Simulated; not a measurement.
## Straining TiGa

The calculation used DFT PBE, scalar-relativistic, plane waves, PAW. Run with 420 eV cutoff, 14×14×10 k-mesh, Gaussian smearing of 0.10 eV, no spin polarisation.

Starting point, cell and atoms relaxed:

```
Ti Ga
1.0
     2.81732    0.00000    0.00000
     0.00000    2.81732    0.00000
     0.00000    0.00000    3.96872
Ti Ga
1 1
Direct
  0.50000 0.50000 0.50000
  0.00000 0.00000 0.00000
```

Deformation: all cell vectors scaled alike, the atoms relaxed, all within the symmetry that the strain leaves. Energies are extrapolated to zero smearing. On this cell's mesh the reference holds a stress of up to 0.18 GPa.

Q: Give the structure at +1.0 %.

A:
```
Ti Ga
1.0
     2.84549    0.00000    0.00000
     0.00000    2.84549    0.00000
     0.00000    0.00000    4.00841
Ti Ga
1 1
Direct
  0.50000 0.50000 0.50000
  0.00000 0.00000 0.00000
```
Space group P4/mmm (123), 4.9 meV/atom over the relaxed crystal.

Timing: 7 of the runs behind this (PBE single point; inputs of 2 atoms) needed 5.1 to 6.9 s of wall time each (median 6.4 s), on one thread (processor not recorded). The program was a development build.
